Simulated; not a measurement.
Set up this calculation, as the native input.

| Property | Result |
| --- | --- |
| Task | single point |
| Functional | PBE |
| Potentials or basis | all-electron LAPW, scalar-relativistic |
| Cutoff | 280 eV (chosen from the basis error) |
| Basis error allowed | 0.001 eV/atom |
| k mesh | 9 × 9 × 9 |
| Occupations | gaussian, width 0.016 eV |
| Spin | collinear spin, ferromagnetic start |
| Starting moments | [1.0, 1.0] μB |

The system is TiNi.

```
Ni Ti
1.0
     2.98807    0.00000    0.00000
     0.00000    2.98807    0.00000
     0.00000    0.00000    2.98807
Ni Ti
1 1
Direct
  0.00000 0.00000 0.00000
  0.50000 0.50000 0.50000
```

The cell comes from a database or a generator and needn't be the stable form of this composition.

These files were run (other wordings do the same):

input.yaml

```yaml
crystal:
  lattice:
    - [2.98806613, 0.0, 0.0]
    - [0.0, 2.98806613, 0.0]
    - [0.0, 0.0, 2.98806613]
  atoms:
    - { symbol: Ni, position: [0.0, 0.0, 0.0], spin: 1.0 }
    - { symbol: Ti, position: [0.5, 0.5, 0.5], spin: 1.0 }
kpoints:
  mp_grid: { grid: [9, 9, 9] }
scf:
  occupations: { method: gaussian, width: 0.016 }
hamiltonian:
  xc: pbe
  pseudopotentials: { kind: all_electron, lapw: { basis_error: 0.001 } }
magnetization:
  spin_polarized: true
output:
  forces: true
  stress: true
  eigenvalues: true
```

Potentials or basis: all-electron LAPW, scalar-relativistic.

Launch:

```console
$ dft run input.yaml --threads 2 --pin off --max-ram 6144MiB --backend cpu --events-out ev --progress --plain --runs-dir out
```

It gave:

| Item | Value |
| --- | --- |
| Pressure | 3.8 GPa |
| Band gap on the k mesh | none (metal or under the smearing width) |
| Net moment | 0.35 μB per cell |
| Absolute moment | 0.35 μB per cell |
| Site moments | Ni +0.16; Ti +0.16 μB |

Run time: 11 s on 2 threads of Arm Neoverse V1, on a shared host, peak memory 0.42 GiB.
